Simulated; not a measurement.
**CdI2: the effect of functional**

CdI2:

```xyz
3
Lattice="4.1866 0.0000 0.0000 -2.0933 3.6257 0.0000 0.0000 0.0000 6.7663" Properties=species:S:1:pos:R:3 pbc="T T T"
I     2.0933    1.2086    5.0801
I     0.0000    2.4172    1.6862
Cd    0.0000    0.0000    0.0000
```

The cell isn't the ideal one: volume scaled by 0.96.

Alike in all runs:

* Program: an electronic-structure code
* Task: single point
* Potentials or basis: built-in PAW
* k mesh: 7 × 7 × 4
* Occupations: fermi-dirac, width 0.05 eV
* Spin: no spin polarisation

Task: One run gave: gap on the mesh 2.91 eV; pressure 2.9 GPa. Which functional did it use?
A. r2SCAN
B. PBEsol
C. LDA

Result: A.

```tsv
functional	cutoff	gap on the mesh (eV)	pressure (GPa)
LDA	420 eV (not typed: the program's choice for these potentials)	2.27	-0.4
PBEsol	420 eV (not typed: the program's choice for these potentials)	2.37	1.1
r2SCAN	500 eV (not typed: the program's choice for these potentials)	2.91	2.9
```

Caveats: odd divisions of the mesh miss points on the zone boundary, where band edges often lie, so the gap on the mesh can be too wide; spin-orbit coupling is left out, which moves the levels of the heavy elements; the PAW data sets come from PBE, with cores solved anew for the run's functional, which leaves a small shift of forces and pressure; this functional lacks dispersion, which binds the layers, so the pressure and a relaxed spacing across them are unreliable (some runs).

A k mesh can miss the band edges.

Runs at the PBE level aren't shown here.

Wall-clock times with 3 atoms in the input: LDA single point, 3.4 s; PBEsol single point, 3.8 s; r2SCAN single point, 6.8 s. They ran on 2 threads of Intel Xeon at 2.7 GHz. Launch command: `dft run input.yaml --threads 2 --pin off --max-ram 5632MiB --backend cpu --events-out ev --progress --plain --runs-dir out`. This isn't a like-for-like benchmark. The hosts were shared, and the program was a development build.
